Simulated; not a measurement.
GeAs: convergence with k mesh

Crystal: GeAs.

```
As Ge
1.0
    -1.86660    1.86660    3.02904
     1.86660   -1.86660    3.02904
     1.86660    1.86660   -3.02904
As Ge
1 1
Direct
  0.41595 0.41595 0.00000
  0.99805 0.99805 0.00000
```

Measurements of this composition are mostly on another form, of space group No. 12.

* Program: an electronic-structure code
* Task: convergence study
* Functional: HSE06
* Potentials or basis: built-in PAW
* Cutoff: 420 eV (not typed: the program's choice for these potentials)
* k mesh: 3 × 3 × 3
* Occupations: gaussian, width 0.1 eV
* Spin: no spin polarisation

These are the settings of the first run; the series varies k mesh, with any setting tied to it.

Hardware: 2 threads of Arm Neoverse V1, on a shared host.

```tsv
k mesh	energy less the tightest run, at zero smearing (meV/atom)	pressure (GPa)	largest force (eV/Å)	SCF cycles	CPU time (s)	peak memory (GiB)
3 × 3 × 3	83.12	-2.89	0.212	19	12	0.47
4 × 4 × 4	55.80	-3.05	0.051	20	24	0.7
5 × 5 × 5	11.91	-3.54	0.130	23	47	0.97
6 × 6 × 6	24.83	-3.33	0.067	23	75	1.5
7 × 7 × 7	16.31	-3.31	0.141	22	130	2.1
9 × 9 × 9	6.82	-3.08	0.170	24	300	4.3
11 × 11 × 11	0.00	-3.21	0.131	22	660	5.1
14 × 14 × 14	timed out after 1100 s	-	-	-	-	-
```

Not settled before the last step: the energy (to 1 meV/atom), the pressure (to 0.1 GPa), the largest force (to 0.005 eV/Å). Meshes of other sizes hit other points, so gaps and Fermi surfaces needn't settle smoothly. The tightest run that finished is the yardstick and may itself not be fully converged.

Caveat, for the tightest run too: the PAW data sets come from PBE, with cores solved anew for the run's functional, which leaves a small shift of forces and pressure; the thresholds are loose for stress.
